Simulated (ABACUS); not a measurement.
# NiS under changes of volume

One of the cells (13.562 Å³/atom); the others are scaled copies at fixed shape and fractional positions:

```
CELL_PARAMETERS angstrom
3.42500 0.00000 0.00000
-1.71250 2.96614 0.00000
0.00000 0.00000 5.34000
ATOMIC_POSITIONS crystal
Ni 0.00000 0.00000 0.50000
Ni 0.00000 0.00000 0.00000
S 0.66667 0.33333 0.75000
S 0.33333 0.66667 0.25000
```

| Property | Result |
| --- | --- |
| Program | ABACUS 3.10.1 |
| Functional | PBEsol |
| Potentials or basis | PseudoDojo NC SR 0.4.1 PBEsol standard |
| Cutoff | 1333 eV |
| Density cutoff | 5333 eV |
| Basis | plane waves |
| k mesh | 9 × 9 × 5 |
| Occupations | fermi-dirac, width 0.05 eV |
| Spin | collinear spin, ferromagnetic start |
| Starting moments | [1.0, 1.0, 0.0, 0.0] μB |

```csv
volume (Å³/atom),energy over the lowest point (meV/atom),pressure (GPa)
12.749,0.00,-0.1
13.020,2.84,-3.2
13.291,10.73,-6.1
13.562,?,?
13.834,39.46,-10.8
14.105,59.33,-12.7
14.376,82.31,-14.4
```

Q: What does the run at 13.562 Å³/atom give?

A: Energy over the lowest point 23.11 meV/atom; pressure -8.6 GPa.

Worked out: A Birch-Murnaghan fit of order 3 (a polynomial in V^(-2/3)) to the other rows has its minimum at 12.74 Å³/atom, just outside them, with B0 = V·E''(V) = 158 GPa and B' = 4.6 at fixed shape and positions, which overstates the stiffness. It gives 23.08 meV/atom at 13.562 Å³/atom, against the run's 23.11, and -dE/dV = -8.5 GPa, against -8.6.

Energies are extrapolated to zero smearing.

Cost: 7 timed runs behind this (PBEsol equation of state; inputs of 4 atoms) took 2.5 to 4.4 min of wall time each (median 3.6 min), on 4 MPI ranks of AMD EPYC 7571. Launch command: `OMP_NUM_THREADS=1 mpirun -np 4 abacus > log`. The hosts were shared, so the times are rough.
